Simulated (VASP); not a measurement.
Input of a VASP 6.6.1 run:

The input INCAR:

```
PREC = Accurate
ENCUT = 520
EDIFF = 1E-6
ISMEAR = -1
SIGMA = 0.04
LREAL = F
LASPH = T
NELM = 100
ALGO = Normal
ISIF = 2
LWAVE = F
LCHARG = F
GGA = PE
NBANDS = 15
```

Contents of KPOINTS:

```
Automatic mesh
0
Gamma
  3 3 3
```

File POSCAR:

```
CsI
1.0
    0.0000000000      3.9050812520      3.9050812520
    3.9050812520      0.0000000000      3.9050812520
    3.9050812520      3.9050812520      0.0000000000
Cs I
1 1
Direct
    0.0000000000      0.0000000000      0.0000000000
    0.5000000000      0.5000000000      0.5000000000
```

Potentials or basis: VASP PAW PBE potentials, release 64 (Cs_sv, I).

The run is started by

```console
$ cat potpaw_PBE.64/Cs_sv/POTCAR potpaw_PBE.64/I/POTCAR > POTCAR
$ mpirun -np 1 vasp_std > vasp.out
```

What does it give for the pressure?

0.2 GPa.

Estimate the band gap on the k mesh.

3.89 eV, direct.

Caveat: the k mesh is coarse (spacing up to 0.46 Å⁻¹), so the values aren't converged; spin-orbit coupling is left out, which moves the levels of the heavy elements.

Time and hardware: the PBE single point behind this (2 atoms in its input) took 13 s (wall time) on one MPI rank of Intel Xeon Platinum 8259CL (Skylake/Cascade Lake). The host was shared, so the time is rough.
